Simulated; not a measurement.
**BaZn: a fit and a missing row**

BaZn, Pm-3m, a = 4.079 Å. The structure is a Materials Project entry; whether it is the stable form wasn't checked. The program: r2SCAN, PAW, 500 eV, Γ-centred 10×10×10 mesh on 2 atoms, Gaussian smearing 0.10 eV; no spin polarisation. Symmetry fixes shape and atoms, so the cell is only scaled; pressure is positive in compression.

| V (Å³/atom) | P (GPa) |
| --- | --- |
| 31.886 | 1.60 |
| 32.904 | 0.75 |
| 33.922 | 0.02 |
| 34.939 | -0.60 |
| 35.957 | ? |

**Question.** Take V0 = 33.922 Å³/atom, count pressures from its P0 = 0.02 GPa, fit the third-order Birch–Murnaghan form to the other rows, and predict the missing pressure.

**Answer.** With the Eulerian strain f = ½[(V0/V)^(2/3) − 1] and y = (P − P0)/[3f(1 + 2f)^(5/2)], the form is the line y = B0 + 1.5 B0 (B0′ − 4) f. Rows (f, y): 0.02106, 22.56; 0.01026, 22.54; -0.00975, 22.27. Means f = 0.007190, y = 22.457; Σ(Δf)² = 0.0004888, ΣΔfΔy = 0.004851; the slope is their ratio. y = 22.39 + 9.925 f GPa, so B0 = 22.4 GPa and B0′ = 4 + 2 × (9.925)/(3 × 22.39) = 4.30. At V = 35.957, f = -0.01905, y = 22.201 and P = -1.13 GPa. The run gave -1.14 GPa, so the fit is 0.01 GPa too high, a small miss on the scale of the series. The form still works here, 33 % of the fitted range beyond its end.

Wall time of the runs with 2 atoms in the input, where recorded: r2SCAN single point (4 runs), 4 to 4.4 s each; r2SCAN cell relaxation, 9.5 s. They ran on one thread of Intel Xeon 6975P-C (Granite Rapids). The times give a sense of scale, and aren't a controlled comparison. The hosts were shared with other jobs. The program was a development build.
